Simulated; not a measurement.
Crystal: MgGeP2.

```xyz
8
Lattice="-2.8796 2.8796 5.3120 2.8796 -2.8796 5.3120 2.8796 2.8796 -5.3120" Properties=species:S:1:pos:R:3 pbc="T T T"
Ge    0.0000    2.8796    2.6560
Ge    0.0000    0.0000    0.0000
P    -1.4398    1.6151    3.9840
P     4.3195    1.2645   -1.3280
P     1.2645    1.4398    1.3280
P     1.6151    1.4398    6.6400
Mg    2.8796    0.0000    2.6560
Mg    0.0000    0.0000    5.3120
```

The cell comes from a database or a generator and needn't be the stable form of this composition.

* Program: an electronic-structure code
* Task: relaxation of cell and atoms
* Functional: PBEsol
* Dispersion: D4
* Potentials or basis: built-in PAW
* Cutoff: 420 eV (not typed: the program's choice for these potentials)
* k mesh: 5 × 5 × 5
* Occupations: fermi-dirac, width 0.05 eV
* Spin: no spin polarisation

At the start: volume 22.02 Å³/atom.

Problem. How do energy, volume and symmetry change on relaxing?

Solution. It ends after 4 steps and the volume is 21.56 Å³/atom (-2.1 %); space group I-42d (No. 122, to 0.05 Å).

Step by step:
```csv
step,energy change (eV),largest force (eV/Å),volume (Å³)
1,0.0000,0.0343,176.20
2,-0.0170,0.0373,173.05
3,-0.0177,0.0006,172.51
4,-0.0172,0.0005,172.51
```

Final structure:
```yaml
crystal:
  lattice:
    - [-2.86907, 2.86907, 5.23931]
    - [2.86907, -2.86907, 5.23931]
    - [2.86907, 2.86907, -5.23931]
  atoms:
    - { symbol: Ge, position: [0.75000, 0.25000, 0.50000] }
    - { symbol: Ge, position: [0.00000, 0.00000, 0.00000] }
    - { symbol: P, position: [0.65436, 0.12500, 0.02936] }
    - { symbol: P, position: [0.09564, 0.62500, 0.97064] }
    - { symbol: P, position: [0.37500, 0.34564, 0.47064] }
    - { symbol: P, position: [0.87500, 0.90436, 0.52936] }
    - { symbol: Mg, position: [0.25000, 0.75000, 0.50000] }
    - { symbol: Mg, position: [0.50000, 0.50000, 0.00000] }
```

Caveat: the plane-wave basis is chosen anew once the cell has moved, so the energies of steps on either side of that aren't comparable; the PAW data sets come from PBE, with cores solved anew for the run's functional, which leaves a small shift of forces and pressure.

Timing: the PBEsol+D4 cell relaxation behind this (8 atoms in its input) took 15 s of wall time on 4 threads of Arm Neoverse V2, with a peak memory of 0.56 GiB. Command: `dft run input.yaml --threads 4 --pin off --max-ram 11264MiB --backend cpu --events-out ev --progress --plain --runs-dir out`. The host was shared, so the time is rough. The program was a development build.
